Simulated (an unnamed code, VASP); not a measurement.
# One calculation of ScAl, two programs

```
CELL_PARAMETERS angstrom
3.37035 0.00000 0.00000
0.00000 3.37035 0.00000
0.00000 0.00000 3.37035
ATOMIC_POSITIONS crystal
Sc 0.50000 0.50000 0.50000
Al 0.00000 0.00000 0.00000
```

The cell comes from a database or a generator and needn't be the stable form of this composition.

Alike in both runs: task single point; functional PBE; k mesh 14 × 14 × 14; occupations gaussian, width 0.15 eV; no spin polarisation.

|  | VASP | unnamed code |
| --- | --- | --- |
| version | VASP 6.6.1 | unnamed code |
| potentials or method | VASP PAW PBE potentials, release 64 (Sc_sv, Al) | scalar-relativistic, plane waves, PAW |
| plane-wave cutoff (eV) | 520 | 420 |
| valence electrons in the cell | 14 | 14 |

```csv
,VASP,unnamed code,unnamed code less VASP
gap on the k mesh at the Fermi level (eV),none,none,-
pressure (GPa),0.7,0.6,-0.13
```

A gap of «none» marks a metal or a gap that the smearing closes. With one functional, cell and mesh, what is left measures potentials, basis and numerics.

Cost of the runs:

- unnamed code: 4.5 s of wall time on 1 thread of an Intel Xeon at 2.7 GHz, started by `dft run input.yaml --threads 1 --pin off --max-ram 2560MiB --backend cpu --events-out ev --progress --plain --runs-dir out`.

Each run was timed once on a host shared with other jobs, which can slow it. A run may also have computed things that aren't shown. The unnamed code was a development build. These times show the scale of the cost.
